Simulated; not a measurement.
# TlI: the effect of functional

TlI:

```
Tl I
1.0
     4.19800    0.00000    0.00000
     0.00000    4.19800    0.00000
     0.00000    0.00000    4.19800
Tl I
1 1
Direct
  0.00000 0.00000 0.00000
  0.50000 0.50000 0.50000
```

Alike in all runs:

```yaml
Program: an electronic-structure code
Task: single point
Potentials_or_basis: all-electron PAW datasets made for the crystal
k_mesh: 4 × 4 × 4
Occupations: fermi-dirac, width 0.05 eV
Spin: no spin polarisation
```

```csv
functional,cutoff,gap on the mesh (eV),pressure (GPa)
PBEsol,240 eV (chosen from the basis error),?,?
HSE06,290 eV (chosen from the basis error),2.25,1.1
PBE0,290 eV (chosen from the basis error),2.88,1.1
```

Task: What does the run with functional PBEsol give?

Result: gap on the mesh 1.59 eV; pressure -0.7 GPa.

Caveats: spin-orbit coupling is left out, which as a rule narrows the gap of such compounds by several tenths of an eV.

A k mesh can miss the band edges.

The runs don't all hold the same shells in valence.

Timing: 3 timed runs behind this (inputs of 2 atoms) took 4.6 s to 3.3 min of wall time each, on 1 to 2 threads of AMD EPYC 7R43 (Zen 3) or Intel Xeon at 2.5 GHz (Skylake/Cascade Lake). The hosts were shared with other jobs. The program was a development build.
